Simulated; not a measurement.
## LiPd: zone-centre modes under pressure

LiPd, Pm-3m, a = 2.894 Å. The structure is a COD entry; whether it is the stable form wasn't checked. The program: LDA, PAW, 420 eV, Γ-centred 14×14×14 mesh on 2 atoms, Fermi-Dirac smearing 0.15 eV; no spin polarisation. Cell and atoms are relaxed at each pressure with the symmetry kept; optical modes at Γ by linear response, in cm⁻¹, the highest.

| P (GPa) | V (Å³/atom) | ω1 |
| --- | --- | --- |
| 0 | 12.120 | 406.7 |
| 3 | 11.780 | 423.1 |
| 10 | 11.156 | ? |

Question: Get the mode's Grüneisen parameter γ = −d ln ω/d ln V from the other rows and predict the missing frequency.

Answer: ln(V/V0) = 0.0000, -0.0285, -0.0829; a line through ln(ω/ω0) of the 2 known rows gives ω1: γ = 1.387, predicted 456.3, computed 455.4. The miss is 0.2 %, or 2 % of the shift under pressure, so a constant γ serves at that level. In a metal these frequencies hang on the mesh and smearing.

Cost: 3 runs of about 1.9 core-minutes in all, on Arm Neoverse N1 (shared hosts).